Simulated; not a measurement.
## LaSF: the gap from level to level

A database entry relaxed whole under r2SCAN at zero pressure (P4/nmm, No. 129):

```
La S F
1.0
     4.05431    0.00000    0.00000
     0.00000    4.05431    0.00000
     0.00000    0.00000    6.97356
La S F
2 2 2
Direct
  0.50000 0.00000 0.23005
  0.00000 0.50000 0.76995
  0.50000 0.00000 0.65170
  0.00000 0.50000 0.34830
  0.00000 0.00000 0.00000
  0.50000 0.50000 0.00000
```

Its volume is 19.10 Å³ an atom, +0.1 % against the entry's 19.09, a cell as deposited in COD (1999).

Single points on this cell with plane-wave PAW DFT (r2SCAN 500 eV, hybrids 420 eV; fermi-dirac occupations of width 0.020 eV; no moments): r2SCAN on a 8×8×4 Γ-centred mesh; r2SCAN with spin-orbit coupling on a 8×8×4 Γ-centred mesh; HSE06 on a 6×6×4 Γ-centred mesh; PBE0 on a 6×6×4 Γ-centred mesh.

**Question.** What does each level give for gap and charges?

**Answer.** The runs give:

| level | gap (eV), or kind | pressure (GPa) | Bader charge of La (e) | Bader charge of S (e) | Bader charge of F (e) |
| --- | --- | --- | --- | --- | --- |
| r2SCAN | 1.87 | 0.0 | +2.10 | -1.27 | -0.83 |
| r2SCAN with spin-orbit coupling | 1.84 | 0.0 | +2.10 | -1.27 | -0.83 |
| HSE06 | 2.41 | -0.6 | +2.14 | -1.29 | -0.85 |
| PBE0 | 3.10 | -0.6 | +2.15 | -1.30 | -0.85 |

Under r2SCAN the gap is 1.87 eV, over mesh and band path. HSE06 moves it by +0.54 eV and PBE0 by +1.24 eV; PBE0 keeps its exact exchange at long range, which widens the gap over HSE06's by 0.70 eV on their common mesh. Spin-orbit coupling moves the r2SCAN gap by -0.03 eV. The charge on La goes from +2.10 to +2.14 e under HSE06.

Caveats: the relaxation kept the start's symmetry; HSE06 is read on its mesh and at the zone's corners, PBE0 on its mesh alone; hybrid pressures are good to a few tenths of a GPa; pressure is positive in compression.

Timing: 5 timed runs behind this (inputs of 6 atoms) needed 44 s to 7.4 min of wall time each (median 2.5 min), on 2 threads of Arm Neoverse V2. Launch command: `dft run input.yaml --threads 2 --pin off --max-ram 5632MiB --backend cpu --events-out ev --progress --plain --runs-dir out`. The hosts were shared, so the times are rough. The program was a development build.
